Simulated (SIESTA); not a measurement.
CrB2:

```
Cr B
1.0
     2.97000    0.00000    0.00000
    -1.48500    2.57210    0.00000
     0.00000    0.00000    3.07000
Cr B
1 2
Direct
  0.00000 0.00000 0.00000
  0.66667 0.33333 0.50000
  0.33333 0.66667 0.50000
```

Base run:

```yaml
Program: SIESTA 5.4.2
Functional: PBE
Potentials_or_basis: PseudoDojo 0.4 standard (PBE files)
Basis: DZP (energy shift 0.003 Ry; two zetas on semicore shells)
Grid_cutoff: 800 Ry
Energy_shift: 0.003 Ry
k_mesh: 10 × 10 × 9
Occupations: fermi-dirac, width 0.05 eV
Spin: collinear spin, ferromagnetic start
Starting_moments: "[3.0, 0.0, 0.0] μB"
```

Its results: band gap on the k mesh none (metal or under the smearing width); pressure -0.8 GPa; net moment 1.47 μB per cell; site moments Cr +1.61; B -0.07 μB.

Task: The run is repeated on the same cell with these changes: functional from PBE to PBEsol; potentials or basis from PseudoDojo 0.4 standard (PBE files) to PseudoDojo 0.4 standard (PBEsol files). What comes out?

Result: Band gap on the k mesh none (metal or under the smearing width); pressure -7.8 GPa; net moment 1.30 μB per cell; site moments Cr +1.42; B -0.06 μB.

Caveats: the basis of atomic orbitals isn't converged, which shifts pressures, moduli and gaps; a cell with one magnetic atom can't hold antiferromagnetic order, which such compounds often take.

Wall times with 3 atoms in the input: PBE single point, 8.2 min on one thread of Intel Xeon 6975P-C (Granite Rapids); PBEsol single point, 12 min on one thread of Arm Neoverse V1. Launch command: `siesta CrB2.fdf > CrB2.out 2>&1`. This isn't a like-for-like benchmark. The hosts were shared, so the times are rough.
